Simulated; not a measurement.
# Calculated ²³Na NMR of the central transition for K2NaH6N3

Cell: a COD entry whose atoms were relaxed with PBE, the cell held.

Space group P4_2/m (No. 84); a = 7.0044, c = 12.3617 Å.

```csv
site,Wyckoff,site symmetry,x,y,z
K1,4i,2..,0.0000,0.5000,0.1506
K5,2f,-4..,0.5000,0.5000,0.2500
K7,2a,2/m..,0.0000,0.0000,0.0000
Na,4j,m..,0.3651,0.3288,0.0000
H13,8k,1,0.1650,0.1519,0.2196
H21,8k,1,0.3327,0.0594,0.1485
H29,8k,1,0.7075,0.2487,0.0650
N37,8k,1,0.2690,0.1890,0.1646
N45,4j,m..,0.7261,0.3389,0.0000
```

One atom of each set is listed.

Method: Kohn–Sham DFT, PBE, plane waves and PAW, scalar-relativistic, 420 eV cutoff, Γ-centred 4×4×3 k-points, Fermi–Dirac smearing 0.02 eV.

²³Na has I = 3/2 and Q = 104.0 mb (Pyykkö 2018); at 14.1 T its Larmor frequency is ν₀ = 158.9 MHz. Only the quadrupole interaction is simulated: positions count from each site's isotropic chemical shift, and J coupling is left out, as are shift anisotropy and dipolar coupling, which fast spinning averages.

(1) Simulate the second-order pattern (fast magic-angle spinning, Gaussian broadening 0.05 kHz) of site Na (4 N at 2.36–2.53 Å).

## Answers

(1) The calculation gives C_Q = 1.69 MHz and η = 0.42, so ν_Q = 0.844 MHz and the centre of gravity lies at -2.99 ppm (-0.475 kHz).

| offset (kHz) | height |
| --- | --- |
| -1.210 | 0 |
| -1.170 | 2 |
| -1.131 | 7 |
| -1.091 | 9 |
| -1.052 | 9 |
| -1.013 | 10 |
| -0.973 | 10 |
| -0.934 | 10 |
| -0.894 | 16 |
| -0.855 | 30 |
| -0.815 | 37 |
| -0.776 | 41 |
| -0.736 | 46 |
| -0.697 | 56 |
| -0.657 | 87 |
| -0.618 | 100 |
| -0.579 | 80 |
| -0.539 | 72 |
| -0.500 | 70 |
| -0.460 | 70 |
| -0.421 | 73 |
| -0.381 | 81 |
| -0.342 | 99 |
| -0.302 | 97 |
| -0.263 | 77 |
| -0.224 | 66 |
| -0.184 | 59 |
| -0.145 | 54 |
| -0.105 | 50 |
| -0.066 | 33 |
| -0.026 | 6 |
| 0.013 | 0 |

The entry's hydrogen positions were far off; the other atoms hardly move on relaxation.

Timing: the run behind this (48 atoms in its input) took 14 min of wall time on one thread of Arm Neoverse N1. Command: `dft run input.yaml --threads 1 --pin off --max-ram 3072MiB --backend cpu --events-out ev --progress --plain --runs-dir out`. The host was shared with other jobs. The program was a development build.
